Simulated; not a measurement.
LaI2:

```
La I
1.0
    -1.96100    1.96100    6.98500
     1.96100   -1.96100    6.98500
     1.96100    1.96100   -6.98500
La I
1 2
Cartesian
  0.0000 0.0000 0.0000
  0.0000 0.0000 8.8710
  0.0000 0.0000 5.0991
```

| Quantity | Value |
| --- | --- |
| Program | unnamed code |
| Task | relaxation of cell and atoms |
| Functional | LDA |
| Potentials or basis | built-in PAW |
| Cutoff | 420 eV (not typed: the program's choice for these potentials) |
| k mesh | 10 × 10 × 10 |
| Occupations | fermi-dirac, width 0.05 eV |
| Spin | no spin polarisation |
| Hubbard terms | La f U = 6 eV |

At the start: volume 35.81 Å³/atom.

Task: How do energy, volume and symmetry change on relaxing?

Result: It ends after 6 steps and the volume is 34.17 Å³/atom (-4.6 %); space group I4/mmm (No. 139, to 0.05 Å).

The path:
```csv
step,energy change (eV),largest force (eV/Å),volume (Å³)
1,0.0000,0.1392,107.44
2,-0.0216,0.0953,102.97
3,-0.0234,0.0271,102.76
4,-0.0239,0.0048,102.77
5,-0.0240,0.0016,102.52
6,-0.0232,0.0016,102.52
```

Final structure:
```yaml
crystal:
  lattice:
    - [-1.93327, 1.93327, 6.85723]
    - [1.93327, -1.93327, 6.85723]
    - [1.93327, 1.93327, -6.85723]
  atoms:
    - { symbol: La, position: [0.00000, 0.00000, 0.00000] }
    - { symbol: I, position: [0.63644, 0.63644, 0.00000] }
    - { symbol: I, position: [0.36356, 0.36356, 0.00000] }
```

Caveat: the magnetic or orbital state may not be the lowest; the plane-wave basis is chosen anew once the cell has moved, so the energies of steps on either side of that aren't comparable; an odd number of electrons without spin polarisation forces a metal; a magnetic or distorted state may lie lower; U without spin polarisation on a metal has little footing; the PAW data sets come from PBE, with cores solved anew for the run's functional, which leaves a small shift of forces and pressure.

Run time: the LDA+U cell relaxation behind this (3 atoms in its input) took 84 s (wall time) on 2 threads of Arm Neoverse V1, with a peak memory of 0.79 GiB. Launch command: `dft run input.yaml --threads 2 --pin off --max-ram 5632MiB --backend cpu --events-out ev --progress --plain --runs-dir out`. The host was shared with other jobs. The program was a development build.
